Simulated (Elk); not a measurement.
# AlRh in Elk: convergence with rgkmax

Input of the first run (rgkmax 4); the others differ in this setting and in those tied to it:

The input elk.in:

```
tasks
  0

xctype
  22

rgkmax
  4

gmaxvr
  14.0

lmaxapw
  10

lmaxo
  10

nrmtscf
  1.5

nempty
  8

epspot
  1e-06

epsengy
  1e-05

maxscl
  120

stype
  3

swidth
  0.001837466

tforce
  .true.

sppath
  './'

avec
  5.62632405299 0.00000000000 0.00000000000
  0.00000000000 5.62632405299 0.00000000000
  0.00000000000 0.00000000000 5.62632405299

atoms
  2
  'Rh.in'
  1
  0.5029240000 0.5091240000 0.4986310000   0.000 0.000 0.000
  'Al.in'
  1
  0.0061560000 -0.0106130000 0.0219660000   0.000 0.000 0.000

ngridk
  7 7 7
```

Contents of Rh.in:

```
 'Rh'                                       : spsymb
 'rhodium'                                  : spname
  -45.0000                                  : spzn
   187585.2511                              : spmass
  0.298142E-06    2.4400    45.1320    600    : rminsp, rmt, rmaxsp, nrmt
  15                                        : nstsp
   1   0   1   2.00000  T                   : nsp, lsp, ksp, occsp, spcore
   2   0   1   2.00000  T
   2   1   1   2.00000  T
   2   1   2   4.00000  T
   3   0   1   2.00000  T
   3   1   1   2.00000  T
   3   1   2   4.00000  T
   3   2   2   4.00000  T
   3   2   3   6.00000  T
   4   0   1   2.00000  F
   4   1   1   2.00000  F
   4   1   2   4.00000  F
   4   2   2   4.00000  F
   4   2   3   4.00000  F
   5   0   1   1.00000  F
   1                                        : apword
    0.1500   0  F                           : apwe0, apwdm, apwve
   0                                        : nlx
   6                                        : nlorb
   0   2                                    : lorbl, lorbord
    0.1500   0  F                           : lorbe0, lorbdm, lorbve
    0.1500   1  F
   1   2                                    : lorbl, lorbord
    0.1500   0  F                           : lorbe0, lorbdm, lorbve
    0.1500   1  F
   2   2                                    : lorbl, lorbord
    0.1500   0  F                           : lorbe0, lorbdm, lorbve
    0.1500   1  F
   0   2                                    : lorbl, lorbord
    0.1500   0  F                           : lorbe0, lorbdm, lorbve
   -3.0301   0  T
   1   2                                    : lorbl, lorbord
    0.1500   0  F                           : lorbe0, lorbdm, lorbve
   -1.8089   0  T
   2   2                                    : lorbl, lorbord
    0.1500   0  F                           : lorbe0, lorbdm, lorbve
   -0.2190   0  T
```

File Al.in:

```
 'Al'                                       : spsymb
 'aluminium'                                : spname
  -13.0000                                  : spzn
   49184.33496                              : spmass
  0.554700E-06    2.0700    55.3437    400    : rminsp, rmt, rmaxsp, nrmt
   6                                        : nstsp
   1   0   1   2.00000  T                   : nsp, lsp, ksp, occsp, spcore
   2   0   1   2.00000  T
   2   1   1   2.00000  F
   2   1   2   4.00000  F
   3   0   1   2.00000  F
   3   1   1   1.00000  F
   1                                        : apword
    0.1500   0  F                           : apwe0, apwdm, apwve
   0                                        : nlx
  4    : nlorb
   0   2                                    : lorbl, lorbord
    0.1500   0  F                           : lorbe0, lorbdm, lorbve
    0.1500   1  F
   1   2                                    : lorbl, lorbord
    0.1500   0  F                           : lorbe0, lorbdm, lorbve
    0.1500   1  F
   1   2                                    : lorbl, lorbord
    0.1500   0  F                           : lorbe0, lorbdm, lorbve
   -2.5562   0  T
   2   2
    0.3000   0  F
    0.3000   1  F
```

Potentials or basis: APW+lo.

Run with:

```bash
$ OMP_NUM_THREADS=2 elk
```

The cell isn't the ideal one: atoms moved at random, drawn with an rms of 0.1 Å.

The cell comes from a database or a generator and needn't be the stable form of this composition.

Hardware: 2 threads of Arm Neoverse V1, on a shared host.

```csv
rgkmax,"energy less the tightest run, at zero smearing (meV/atom)",largest force (eV/Å),SCF cycles,CPU time (s),peak memory (GiB)
4,4807.42,1.135,17,270,0.11
5,1688.37,0.651,16,270,0.12
6,430.49,0.618,16,300,0.13
7,89.83,0.623,16,310,0.13
8,17.33,0.623,16,350,0.14
9,2.87,0.621,17,450,0.16
10,0.25,0.620,17,590,0.17
11,0.00,0.620,18,930,0.19
```

Against the tightest run, the energy stays within 1 meV/atom from 10 on; the largest force stays within 0.005 eV/Å from 6 on. The tightest run that finished is the yardstick and may itself not be fully converged.

Caveat, for the tightest run too: forces at this basis size can be off by some per cent; some core charge leaks from the spheres.
